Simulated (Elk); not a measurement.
# MgSe under changes of volume

One of the cells (20.246 Å³/atom); the others are scaled copies at fixed shape and fractional positions:

```xyz
2
Lattice="0.0000 2.7255 2.7255 2.7255 0.0000 2.7255 2.7255 2.7255 0.0000" Properties=species:S:1:pos:R:3 pbc="T T T"
Se    2.7255    2.7255    2.7255
Mg    0.0000    0.0000    0.0000
```

- Program: Elk 11.2.3 (patched build)
- Functional: LDA
- Potentials or basis: APW+lo converged
- rgkmax: 10
- k mesh: 8 × 8 × 8
- Occupations: fermi-dirac, width 0.05 eV
- Spin: no spin polarisation

```csv
volume (Å³/atom),energy over the lowest point (meV/atom),gap on the mesh (eV)
19.031,3.43,1.76
19.436,0.00,1.73
19.841,0.33,1.70
20.246,4.06,1.66
20.651,10.83,1.63
21.056,?,?
21.461,32.33,1.57
```

Q: What does the run at 21.056 Å³/atom give?

A: Energy over the lowest point 20.35 meV/atom; gap on the mesh 1.60 eV.

Worked out: A Birch-Murnaghan fit of order 3 (a polynomial in V^(-2/3)) to the other rows has its minimum at 19.60 Å³/atom with B0 = V·E''(V) = 69 GPa and B' = 4.1. It gives 20.35 meV/atom at 21.056 Å³/atom, against the run's 20.35. A straight line through the other rows of the gap, of slope -1.61 eV per unit of ln V, gives 1.60 eV, against the run's 1.60.

Energies are extrapolated to zero smearing.

A mesh can miss the band edges. Spin-orbit coupling on Se is left out.

Time and hardware: 7 timed runs behind this (LDA equation of state; inputs of 2 atoms) took 31 to 37 s of wall time each (median 34 s), on 2 threads of Arm Neoverse V2. Launch command: `OMP_NUM_THREADS=2 elk`. The hosts were shared with other jobs, which can slow a run.
